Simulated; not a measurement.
**TiO2 (Anatase): lattice vibrations and screening**

This session takes TiO2 (Anatase) and sets out to compute the phonons at Γ and, if it has a gap, its response to an electric field.

Computed with an electronic-structure code (DFT r2SCAN, scalar-relativistic, plane waves, PAW, unless a step's input says otherwise).

2 further runs of the same task are left out: 2 set aside as unsound or not needed.

**Measured values to compare with.**

**Q: What are the cell and the bond lengths?**

A: Anatase is tetragonal, space group I4₁/amd, with compiled cell edges a = 3.7842 Å and c = 9.5146 Å [6]. A compiled EXAFS result, taken at the Ti K edge, puts the six nearest oxygens at an average of 1.97 Å from titanium [7]; the shell in fact consists of four shorter and two slightly longer bonds. The handbook density of 3.84 g/cm³ [8] is a little over 1% below what this cell implies for stoichiometric TiO₂. The density therefore suits a rough check only.

**Q: Where does direct optical absorption set in?**

A: Ellipsometry at 20 K on an undoped single crystal shows a sharp peak at 3.79 eV for light polarized perpendicular to c, with an Urbach tail below it, and a broader feature at 4.61 eV [5]. For light polarized along c the peak is at 4.13 eV [5]. The 3.79 and 4.13 eV peaks stay in place in a crystal n-doped to 2 × 10¹⁹ cm⁻³ [5]. The source reports strongly bound excitons in anatase [5], so the 3.79 eV peak is not the direct quasiparticle gap, which lies higher by roughly 0.2 eV. The smallest gap is indirect and lies below the peak.

**Q: Where are the Raman lines?**

A: In a commercial powder with crystallites of about 200 nm, excited at 514.5 nm, the Eg modes are at 143.0 (at 298 K), 197.8 and 638.4 cm⁻¹, and the lower B1g mode is at 394.8 cm⁻¹, all at room temperature and within ±0.6 cm⁻¹ [2]. A single position, 516.1 cm⁻¹, is given for both A1g and the upper B1g mode [2], so it cannot test the splitting between them.

**Q: How do the infrared modes respond to strain?**

A: Single-crystal values quoted from earlier work put the two transverse Eu modes at 262.0 and 435 cm⁻¹, and the A2u mode at 367 cm⁻¹ [9]. Epitaxial films on (110) NdGaO₃, stretched in the plane and compressed along c, have lower Eu frequencies at room temperature. In a 20 nm film strained by 1.67% along a and 1.44% along b, the lower mode is at 242.7 or 244.6 cm⁻¹, depending on polarization, and the upper one at 425.8 or 424.9 cm⁻¹ [9]. In films of 80 and 100 nm, with strains of 0.8% or less, the lower mode lies between 252.8 and 257.3 cm⁻¹ [9]. The source regards the shifts in these two films as equal within error, and argues from the small Eu shifts that a dramatic softening of the A2u mode is unlikely [9].

**Q: What is its thermochemistry at room temperature?**

A: Compiled values give an enthalpy of formation from the elements of −224.6 kcal/mol at 298.15 K [1], a standard entropy of 49.9 J/(mol K) at 298 K [3] and a heat capacity Cp of 55.3 J/(mol K) at 298.15 K [4]. The enthalpy is too coarse a test for the energy difference between anatase and rutile, which is only a few kJ/mol.

Sources

[1] a printed reference work, on thermochemical properties of inorganic elements and compounds
[2] "Contactless Temperature Sensing at the Microscale Based on Titanium Dioxide Raman Thermometry" (2021, doi:10.3390/bios11040102)
[3] a printed reference work, on thermochemistry of titanium hydride, halides, oxides, carbide, nitride
[4] a printed reference work, on heat capacities of inorganic compounds
[5] "Strongly bound excitons in anatase TiO2 single crystals and nanoparticles" (2016, arXiv:1601.01244)
[6] a printed reference work, on octahedral connectivity and titanium dioxide polymorph structures
[7] a printed reference work, on structure of silica sonogels and aerogels
[8] a printed reference work, on physical properties and thermochemistry of common oxides
[9] "No clear evidence of ferroelectric order in tensile-strained anatase-TiO2 thin films grown on (110) NdGaO3 substrates" (2016, arXiv:1602.02571)

The values used for the comparison:

“Optimizing Photoelectrochemical UV Imaging Photodetection: Construction of Anatase/Rutile Heterophase Homojunctions and Oxygen Vacancies Engineering in MOF-Derived TiO2”, 2024, pmc:11243629 reports, for a powder of TiO2: Raman line 145 cm⁻¹.

How close the calculation comes is told below.

### 1 The starting structure

The structure is tetragonal, space group I4_1/amd (No. 141). Conventional cell: a = 3.778 Å, b = 3.778 Å, c = 9.583 Å, α = 90.00°, β = 90.00°, γ = 90.00°. Ti (site symmetry -4m2) has 6 O at 1.93 to 1.99 Å as nearest neighbours. Around O (site symmetry 2mm) lie 3 Ti at 1.93 to 1.99 Å.

Coordinates:

```
CELL_PARAMETERS angstrom
-1.88896 1.88896 4.79174
1.88896 -1.88896 4.79174
1.88896 1.88896 -4.79174
ATOMIC_POSITIONS crystal
Ti 0.00000 0.00000 0.00000
Ti 0.75000 0.25000 0.50000
O 0.20728 0.20728 0.00000
O 0.95728 0.45728 0.50000
O 0.54272 0.04272 0.50000
O 0.79272 0.79272 0.00000
```

It is the result of an earlier relaxation at this level (volume 11.40 Å³/atom; gap on the mesh: 2.57 eV).

### 2 Zone-centre modes

Contents of input.yaml:

```yaml
crystal:
  lattice:
    - [-1.888961157, 1.888961157, 4.7917440485]
    - [1.888961157, -1.888961157, 4.7917440485]
    - [1.888961157, 1.888961157, -4.7917440485]
  atoms:
    - { symbol: Ti, position: [0.0, 0.0, 0.0] }
    - { symbol: Ti, position: [0.75, 0.25, 0.5] }
    - { symbol: O, position: [0.2072814065, 0.2072814065, 0.0] }
    - { symbol: O, position: [0.9572814065, 0.4572814065, 0.5] }
    - { symbol: O, position: [0.5427185935, 0.0427185935, 0.5] }
    - { symbol: O, position: [0.7927185935, 0.7927185935, 0.0] }
basis:
  ecutwfc: 500
kpoints:
  mp_grid: { grid: [8, 8, 8] }
hamiltonian:
  xc: r2scan
scf:
  occupations: { method: fixed }
output:
  eigenvalues: true
phonons:
  method: dfpt
  dielectric: true
  rigid_motions: translations
  eigenvectors: true
```

The run is started by

```
$ dft run input.yaml --threads 4 --pin off --max-ram 10240MiB --backend cpu --events-out ev --progress --plain --runs-dir out
```

Log:

```text
Warning: RAYON_NUM_THREADS=4 ignored (pool sized by the plan → 4); use --threads N
Engine: dft, x86_64-unknown-linux-gnu
Pseudopotentials: kind: paw
Pseudopotential: Ti, paw, valence charge 12, recommended cutoff 500 eV (meta_gga), Ti.paw
Pseudopotential: O, paw, valence charge 6, recommended cutoff 500 eV (meta_gga), O.paw
Functional definition: r2SCAN
  parameter k0 = 0.174
  parameter k1 = 0.065
  parameter a1 = 4.9479
  exchange = r2scan_x(k0 = k0, k1 = k1, a1 = a1)
  correlation = r2scan_c
Crystal: 6 atoms, lattice volume = 68.391 Å³
Basis set: ecut = 500 eV, 1693 PW (Γ), exchange–correlation on 288×288×288 points (216 copies of the dense FFT grid, shifted against one another)
Bands: 30, of which v1, the nominal top of the filled ones, is band 24 counted from 1 (23 counted from 0)
Symmetry: 16 space group operations
k-points: 260 of 512 (irreducible under 1 space group operation, time reversal used)
Non-local potential: Ti, projectors of the file, l = 0: 3, l = 1: 2, l = 2: 3, l = 3: 1
Non-local potential: O, projectors of the file, l = 0: 2, l = 1: 2, l = 2: 1
PAW form: soft (Blöchl's): semilocal exchange-correlation on the pseudo side does not see the compensation charge
PAW frozen core: Ti, regenerated for the run's functional (the file was generated under x = pbe(κ = 0.804, μ = 0.2195149727645171), c = pbe(β = 0.06672455060314922))
PAW frozen core: O, regenerated for the run's functional (the file was generated under x = pbe(κ = 0.804, μ = 0.2195149727645171), c = pbe(β = 0.06672455060314922))
PAW one-centre angular grid: Ti, 590 points (default); XC on 160 Gauss nodes
PAW one-centre angular grid: O, 302 points (default); XC on 160 Gauss nodes
Initial density: superposition of atomic densities (neutral atoms: chi_scale 0, normalization atom), corrected by the library's trained network
Initial wavefunctions: pseudopotential atomic-orbital guess
Functional: x = r2scan, c = r2scan; τ floored in thin density (d = 2e-4 eV/Å³)
SCF iter   1: F=—  HF=-7292.639680 eV  |F-HF|=—  |Δ(HF+E_count)|=         —  Δρ=2.70e-2  dr2=5.81e-1  dr2_τ=3.97e-1  ethr=1.77e-3  ⟨swp⟩=4.0  Hψ=29072  notcnv=0  defer=520
preconditioner: auto → none  [insulator: Δε(μ)=3.090 eV  Ē_g=10.797 eV  n_scr=14 (ndim 8)  ℏωp=25.4 eV  f_vac=0.102  ε∞_Penn≈6.5]
SCF iter   2: F=—  HF=-7292.825436 eV  |F-HF|=—  |Δ(HF+E_count)|=   1.86e-1  Δρ=3.65e-2  dr2=8.61e-1  dr2_τ=1.03e-1  ethr=1.21e-3  ⟨swp⟩=2.9  Hψ=17021  notcnv=0  defer=779
SCF iter   3: F=—  HF=-7292.662980 eV  |F-HF|=—  |Δ(HF+E_count)|=   1.62e-1  Δρ=6.44e-3  dr2=1.17e-2  dr2_τ=1.32e-3  ethr=1.21e-3  ⟨swp⟩=2.0  Hψ=11579  notcnv=0  defer=459
SCF iter   4: F=—  HF=-7292.663895 eV  |F-HF|=—  |Δ(HF+E_count)|=   9.15e-4  Δρ=2.23e-3  dr2=3.74e-3  dr2_τ=2.45e-4  ethr=2.44e-5  ⟨swp⟩=2.4  Hψ=11429  notcnv=0  defer=1040
SCF iter   5: F=—  HF=-7292.663197 eV  |F-HF|=—  |Δ(HF+E_count)|=   6.98e-4  Δρ=2.85e-4  dr2=3.74e-5  dr2_τ=3.25e-6  ethr=7.80e-6  ⟨swp⟩=2.0  Hψ=10996  notcnv=0  defer=1040
SCF iter   6: F=—  HF=-7292.663208 eV  |F-HF|=—  |Δ(HF+E_count)|=   1.09e-5  Δρ=3.88e-5  dr2=3.74e-7  dr2_τ=9.28e-8  ethr=7.80e-8  ⟨swp⟩=2.0  Hψ=10828  notcnv=0  defer=491
SCF iter   7: F=—  HF=-7292.663209 eV  |F-HF|=—  |Δ(HF+E_count)|=   3.15e-7  Δρ=2.93e-5  dr2=7.67e-7  dr2_τ=2.33e-8  ethr=7.79e-10  ⟨swp⟩=2.0  Hψ=13854  notcnv=0  defer=443
SCF iter   8: F=—  HF=-7292.663209 eV  |F-HF|=—  |Δ(HF+E_count)|=   1.38e-7  Δρ=2.36e-6  dr2=4.72e-9  dr2_τ=5.76e-11  ethr=7.79e-10  ⟨swp⟩=2.5  Hψ=13405  notcnv=0  defer=443
SCF iter   9: F=-7292.663209 eV  HF=-7292.663209 eV  |F-HF|=9.09e-12  |Δ(HF+E_count)|=  2.89e-10  Δρ=2.70e-7  dr2=1.76e-11  dr2_τ=6.42e-12  ethr=1.00e-12  ⟨swp⟩=10.9  Hψ=49494  notcnv=0
SCF 1 converged in 9 iterations: F = -7292.663209 eV  dr2 = 1.76e-11
NSCF: frozen V_eff on 3 k-points
DFPT response loops at Γ: preconditioner auto → Resta (q_TF=auto, 2.572 Å⁻¹)  ε∞=4.8 (no band partly filled); β = 1.00, the filter's whole step (`scf.mixing.beta` (0.50) is not read by the response loops at its default; to damp them type it under 1.00, their step now; it binds the ground state too); Broyden in place of MSR1
── the response to a field inside a basis, on 8×8×8 k-points: an SCF that follows is theirs, and a resumed run solves both again ──
Bands: 25, of which v1, the nominal top of the filled ones, is band 24 counted from 1 (23 counted from 0)
k-points: 56 of 512
Initial density: handed on by an earlier stage of this run
Initial wavefunctions: pseudopotential atomic-orbital guess (no wavefunctions were taken with the density)
Eigensolver: Dense (56 Hₖ)
SCF iter   1: F=—  HF=-7292.635211 eV  |F-HF|=—  |Δ(HF+E_count)|=         —  Δρ=1.54e-4  dr2=3.60e-6  dr2_τ=6.14e-6  ethr=1.00e-1
preconditioner: auto → none  [insulator: Δε(μ)=2.569 eV  Ē_g=9.677 eV  n_scr=14 (ndim 8)  ℏωp=25.4 eV  f_vac=0.102  ε∞_Penn≈7.9]
SCF iter   2: F=—  HF=-7292.635217 eV  |F-HF|=—  |Δ(HF+E_count)|=   6.11e-6  Δρ=7.77e-5  dr2=1.66e-6  dr2_τ=7.48e-7  ethr=7.50e-9
SCF iter   3: F=—  HF=-7292.635218 eV  |F-HF|=—  |Δ(HF+E_count)|=   1.17e-6  Δρ=6.63e-5  dr2=2.16e-6  dr2_τ=3.63e-7  ethr=3.45e-9
SCF iter   4: F=-7292.635218 eV  HF=-7292.635218 eV  |F-HF|=3.79e-8  |Δ(HF+E_count)|=   2.82e-7  Δρ=1.13e-5  dr2=2.58e-8  dr2_τ=1.69e-8  ethr=3.45e-9
SCF 1 converged in 4 iterations: F = -7292.635218 eV  dr2 = 2.58e-8
DFPT response loops at Γ: mixed as the last ones told, above
SCF converged after 9 iterations
Free energy (F): -7292.663209 eV
Harris-Foulkes:  -7292.663209 eV  (|F-HF|=9.09e-12)
Internal energy: -7292.663209 eV  (E = F + TS)
E sigma→0 (E₀):  -7292.663209 eV
Fermi energy:    6.873232 eV
--- Per-component energies (eV) ---
  E_band       = -507.919850
  E_kinetic    = 1251.718984
  E_local      = -3571.187219  (includes V_loc(G=0)·N_el)
  E_nonlocal   = 191.964270
  E_hartree    = 1382.682308
  E_xc         = -482.714417
  E_vxc        = -693.317151  (∫ρ·V_xc dr)
  E_paw        = -2747.617693  (= ΣΔE_a)
  E_vpaw       = -498.329511  (= ΣTr[D̂ρ^β])
  E_aug_tail   = 0.004417  (compensation charges beyond the density's cutoff)
  E_vtau       = 45.861715  (kinetic-family band-sum trace: ∫τ·v_τ [+ j·A + Jᵃ·Aᵃ] dr)
  E_ewald      = -3316.879180
  E_core_change = -0.634678  (= ΣΔE_core)
  E_smearing   = -0.000000  (= −TS)
  E_closure    = 0.000000  (closes the sum)
  Σ components = -7292.663209   (vs F -7292.663209, Δ=0.00e0)
--- Band table (eV; the first three rows and the last of 260) ---
  k-point 0: bands = ["-51.6890", "-51.6304", "-27.0876", "-26.8469", "-26.8469", "-26.7781", "-26.7781", "-26.6923", "-11.7592", "-10.7475", "-10.6222", "-10.2702", "2.8471", "3.0250", "3.0250", "3.3867", "4.8209", "4.8209", "4.8564", "6.0908", "6.1223", "6.1223", "6.4391", "6.4391", "9.4424", "10.1549", "11.3558", "11.3558", "11.3563", "11.3563"]
  k-point 1: bands = ["-51.6862", "-51.6320", "-27.0867", "-26.8764", "-26.8577", "-26.7951", "-26.7784", "-26.6871", "-11.6087", "-10.6558", "-10.5564", "-10.2252", "2.7203", "2.8236", "2.8385", "3.4159", "4.5247", "4.9316", "4.9994", "5.7677", "5.7896", "5.7909", "6.1618", "6.6063", "10.0340", "10.2381", "10.7621", "11.0757", "11.1321", "11.3087"]
  k-point 2: bands = ["-51.6782", "-51.6367", "-27.0844", "-26.9406", "-26.8825", "-26.8363", "-26.7735", "-26.6869", "-11.2152", "-10.4482", "-10.3865", "-10.1209", "2.2632", "2.4939", "2.7439", "3.6099", "4.0077", "4.3257", "4.5242", "4.8921", "5.0541", "5.9234", "6.2916", "6.6788", "10.2660", "10.4205", "10.8396", "11.0198", "11.0787", "11.6184"]
  k-point 259: bands = ["-51.6598", "-51.6598", "-26.8934", "-26.8934", "-26.8693", "-26.8693", "-26.7556", "-26.7556", "-11.1861", "-11.1861", "-10.5352", "-10.5352", "3.1123", "3.1123", "3.1129", "3.1129", "4.8493", "4.8493", "5.5195", "5.5195", "5.6232", "5.6232", "6.7922", "6.7922", "9.7869", "9.7869", "11.1028", "11.1028", "11.6232", "11.6232"]
--- Phonons (Γ-DFPT): 5 representative perturbations + reference, on 260 of 512 k-points (Σ response iterations 41) ---
  k mesh reduced under 1 symmetry operation, with k and −k counted as one. Each operation leaves every solved perturbation unchanged. A smaller set is not considered because the functional reads the kinetic-energy density
  ASR residual: 4.348e-4 → 0.000e0 eV/Å²; symmetrization residual: 1.885e-5 eV/Å²
  ASR residual per site (eV/Å²): 4.35e-4 4.35e-4 9.45e-5 9.45e-5 9.45e-5 9.45e-5
  Γ frequencies (cm⁻¹): 0.00 0.00 0.00 137.03 137.03 183.73 183.73 237.56 237.56 335.85 383.61 424.44 424.44 504.73 521.80 547.35 630.70 630.70
  ε∞ (high-frequency dielectric tensor):
        6.159646    -0.000000     0.000000
       -0.000000     6.159646    -0.000000
        0.000000    -0.000000     5.721750
  ε⁰ (static dielectric tensor: ions relaxed, cell fixed):
       57.048230    -0.000000    -0.000000
       -0.000000    57.048230    -0.000000
       -0.000000    -0.000000    26.991831
  ε⁰ − ε∞ (ionic part):
       50.888584    -0.000000    -0.000000
       -0.000000    50.888584    -0.000000
       -0.000000    -0.000000    21.270081
  softest optical mode at Γ: 137.03 cm⁻¹; the repairs (sum rule, projections) moved no ω² at Γ by more than (2.87 cm⁻¹)²
  Born effective charges Z* (e; rows j = field, columns β = displacement):
    site 0:
         6.42645   -0.00000    0.00000
        -0.00000    6.42645   -0.00000
         0.00000   -0.00000    5.65471
    site 1:
         6.42645   -0.00000    0.00000
        -0.00000    6.42645   -0.00000
         0.00000   -0.00000    5.65471
    site 2:
        -1.12496    0.00000   -0.00000
         0.00000   -5.30149   -0.00000
        -0.00000    0.00000   -2.82736
    site 3:
        -5.30149    0.00000   -0.00000
         0.00000   -1.12496    0.00000
        -0.00000    0.00000   -2.82736
    site 4:
        -1.12496    0.00000   -0.00000
         0.00000   -5.30149    0.00000
         0.00000   -0.00000   -2.82736
    site 5:
        -5.30149    0.00000   -0.00000
         0.00000   -1.12496   -0.00000
        -0.00000    0.00000   -2.82736
  Z* charge neutrality: 5.383e-3 e pre-enforcement
  solved inside a basis spanned on kpoints, on 8×8×8 k-points, its susceptibility summed on 8×8×12: ε∞ is read to err by 2.1e-2, Z* by 2.5e-2 e (field_mesh: kpoints solves on kpoints); Z* is corrected for what the basis lacks
  optical modes at Γ without the LO–TO term, one row a degenerate level:
      ω (cm⁻¹)  modes    IR ((D/Å)²/amu)
        137.03      2             0.0000
        183.73      2             0.0000
        237.56      2           154.5954
        335.85      1            76.9327
        383.61      1             0.0000
        424.44      2            94.4413
        504.73      1             0.0000
        521.80      1             0.0000
        547.35      1             0.0000
        630.70      2             0.0000
  optical modes at Γ + LO–TO along q̂ = [1.0000, 0.0000, 0.0000]:
      ω (cm⁻¹)  modes    IR ((D/Å)²/amu)
        137.03      2             0.0000
        183.73      2             0.0000
        237.56      1            77.2977
        335.85      1            76.9327
        356.78      1             1.2079
        383.61      1             0.0000
        424.44      1            47.2207
        504.73      1             0.0000
        521.80      1             0.0000
        547.35      1             0.0000
        630.70      2             0.0000
        860.07      1           123.3105
  optical modes at Γ + LO–TO along q̂ = [0.0000, 1.0000, 0.0000]:
      ω (cm⁻¹)  modes    IR ((D/Å)²/amu)
        137.03      2             0.0000
        183.73      2             0.0000
        237.56      1            77.2977
        335.85      1            76.9327
        356.78      1             1.2079
        383.61      1             0.0000
        424.44      1            47.2207
        504.73      1             0.0000
        521.80      1             0.0000
        547.35      1             0.0000
        630.70      2             0.0000
        860.07      1           123.3105
  optical modes at Γ + LO–TO along q̂ = [0.0000, 0.0000, 1.0000]:
      ω (cm⁻¹)  modes    IR ((D/Å)²/amu)
        137.03      2             0.0000
        183.73      2             0.0000
        237.56      2           154.5954
        383.61      1             0.0000
        424.44      2            94.4413
        504.73      1             0.0000
        521.80      1             0.0000
        547.35      1             0.0000
        630.70      2             0.0000
        729.46      1            76.9327
```

Wall time 18 min (4 threads of AMD EPYC 7R43 (Zen 3), shared host); peak memory 7.6 GiB.

The optical modes at Γ, the three translations left out and without the macroscopic field of LO modes (i: imaginary):

```csv
cm⁻¹,THz,modes,IR intensity ((D/Å)²/amu)
137,4.11,2,0.00
184,5.51,2,0.00
238,7.12,2,154.60
336,10.07,1,76.93
384,11.50,1,0.00
424,12.72,2,94.44
505,15.13,1,0.00
522,15.64,1,0.00
547,16.41,1,0.00
631,18.91,2,0.00
```

Displacements in the lowest optical mode (137 cm⁻¹), eigenvector over the root of the mass, scaled so that the longest move is 1. It is one member of a degenerate level, so its direction within the level is arbitrary.

```csv
atom,x,y,z
Ti1,0.03,-1.00,0.00
Ti2,-0.03,1.00,0.00
O3,0.00,0.06,0.00
O4,0.00,0.06,0.00
O5,0.00,-0.06,0.00
O6,0.00,-0.06,0.00
```

Displacements in the highest mode (631 cm⁻¹), eigenvector over the root of the mass, scaled so that the longest move is 1. It is one member of a degenerate level, so its direction within the level is arbitrary.

```csv
atom,x,y,z
Ti1,0.00,-0.02,0.00
Ti2,0.00,0.02,0.00
O3,0.00,-1.00,0.00
O4,0.00,-0.14,0.00
O5,0.00,1.00,0.00
O6,0.00,0.14,0.00
```

Diagonal Born charges in e, distinct sites:

```csv
atom,Z*xx,Z*yy,Z*zz,mean
Ti1,6.43,6.43,5.65,6.17
O3,-1.12,-5.30,-2.83,-3.08
```

Each polar mode adds Δε = (4.92064×10⁷/V)·S/ν² along x (S its oscillator strength in e²/amu, ν in cm⁻¹, V = 68.39 Å³):

```csv
ν (cm⁻¹),S_xx,Δε
237.6,3.3505,42.71
424.4,2.0468,8.17
```

The sum is 50.89; with ε∞,xx = 6.16 that makes 57.05, and the run's static tensor has 57.05.

For a wave vector along x the longitudinal modes lie at 357, 860 cm⁻¹. The Lyddane–Sachs–Teller product Π(ν_LO/ν_TO)² = 9.26 matches ε0/ε∞ = 9.26.

### 3 Outcome

| quantity | value |
| --- | --- |
| optical modes at Γ (without the LO field) | 137 to 631 cm⁻¹ |
| ε∞, principal values | 5.72, 6.16, 6.16 |
| ε0 with the ions free | 27.0, 57.0, 57.0 |
| mean Born charges | Ti +6.17, O -3.08 e |
| LO modes for q along x | 357, 860 cm⁻¹ |

No zone-centre mode is imaginary. That tests stability at Γ alone. The ions give 87 % of the static dielectric constant, most of it from the mode at 238 cm⁻¹. Measured lines, each beside the nearest calculated frequency (matched by position alone): 145 measured, 137 calculated; 397 measured, 384 calculated; 519 measured, 522 calculated; 641 measured, 631 calculated cm⁻¹; the first is 145 cm⁻¹ (powder; “Optimizing Photoelectrochemical UV Imaging Photodetection: Construction of Anatase/Rutile Heterophase Homojunctions and Oxygen Vacancies Engineering in MOF-Derived TiO2”, 2024, pmc:11243629).
